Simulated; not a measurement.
NbRu under changes of volume

One of the cells (16.155 Å³/atom); the others are scaled copies at fixed shape and fractional positions:

```
CELL_PARAMETERS angstrom
2.32893 -1.63712 0.00000
2.32893 1.63712 0.00000
-0.01449 0.00000 4.23709
ATOMIC_POSITIONS crystal
Ru 0.50000 0.50000 0.50000
Nb 0.00000 0.00000 0.00000
```

The cell comes from a database or a generator and needn't be the stable form of this composition.

```yaml
Program: an electronic-structure code
Functional: PBEsol
Potentials_or_basis: built-in PAW
Cutoff: "420 eV (not typed: the program's choice for these potentials)"
k_mesh: 10 × 10 × 6
Occupations: fermi-dirac, width 0.05 eV
Spin: no spin polarisation
```

| volume (Å³/atom) | energy over the lowest point (meV/atom) | pressure (GPa) |
| --- | --- | --- |
| 15.186 | ? | ? |
| 15.509 | 0.00 | -1.1 |
| 15.832 | 7.24 | -5.9 |
| 16.155 | 23.69 | -10.2 |
| 16.478 | 48.38 | -14.1 |
| 16.801 | 80.43 | -17.5 |
| 17.124 | 119.03 | -20.6 |

Q: What does the run at 15.186 Å³/atom give?

A: Energy over the lowest point 3.07 meV/atom; pressure 4.3 GPa.

Worked out: A Birch-Murnaghan fit of order 3 (a polynomial in V^(-2/3)) to the other rows has its minimum at 15.44 Å³/atom, just outside them, with B0 = V·E''(V) = 251 GPa and B' = 4.4 at fixed shape and positions, which overstates the stiffness. It gives 3.10 meV/atom at 15.186 Å³/atom, against the run's 3.07, and -dE/dV = 4.3 GPa, against 4.3.

Energies are extrapolated to zero smearing.

Caveats: the PAW data sets come from PBE, with cores solved anew for the run's functional, which leaves a small shift of forces and pressure.

Timing: 7 timed runs behind this (PBEsol single point; inputs of 2 atoms) needed 3.4 to 6.1 s of wall time each (median 4.3 s), on one thread of Intel Xeon at 2.3 GHz. Launch command: `dft run input.yaml --threads 1 --pin off --max-ram 3584MiB --backend cpu --events-out ev --progress --plain --runs-dir out`. The hosts were shared, so the times are rough. The program was a development build.
